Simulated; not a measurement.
Crystal: PIr2.

```xyz
3
Lattice="0.0000 2.7675 2.7675 2.7675 0.0000 2.7675 2.7675 2.7675 0.0000" Properties=species:S:1:pos:R:3 pbc="T T T"
Ir    4.1513    4.1513    4.1513
Ir    1.3838    1.3838    1.3838
P     0.0000    0.0000    0.0000
```

```yaml
Program: an electronic-structure code
Task: relaxation of cell and atoms
Functional: revPBE
Potentials_or_basis: built-in PAW
Cutoff: "420 eV (not typed: the program's choice for these potentials)"
k_mesh: 8 × 8 × 8
Occupations: fermi-dirac, width 0.05 eV
Spin: no spin polarisation
```

At the start: volume 14.13 Å³/atom.

**Question.** How do energy, volume and symmetry change on relaxing?

**Answer.** It ends after 5 steps and the volume is 14.66 Å³/atom (+3.7 %); space group Fm-3m (No. 225, to 0.05 Å).

Step by step:
```tsv
step	energy change (eV)	largest force (eV/Å)	volume (Å³)
1	0.0000	0.0000	42.39
2	-0.0456	0.0000	44.47
3	-0.0504	0.0000	44.01
4	-0.0504	0.0000	43.97
5	-0.0510	0.0000	43.97
```

Final structure:
```yaml
crystal:
  lattice:
    - [0.00000, 2.80150, 2.80150]
    - [2.80150, 0.00000, 2.80150]
    - [2.80150, 2.80150, 0.00000]
  atoms:
    - { symbol: Ir, position: [0.75000, 0.75000, 0.75000] }
    - { symbol: Ir, position: [0.25000, 0.25000, 0.25000] }
    - { symbol: P, position: [0.00000, 0.00000, 0.00000] }
```

Caveat: the plane-wave basis is chosen anew once the cell has moved, so the energies of steps on either side of that aren't comparable; the PAW data sets come from PBE, with cores solved anew for the run's functional, which leaves a small shift of forces and pressure.

Run time: the revPBE cell relaxation behind this (3 atoms in its input) took 2.5 s (wall time) on 2 threads of Intel Xeon 6975P-C (Granite Rapids), with a peak memory of 0.39 GiB. Command: `dft run input.yaml --threads 2 --pin off --max-ram 5632MiB --backend cpu --events-out ev --progress --plain --runs-dir out`. The host was shared, so the time is rough. The program was a development build.
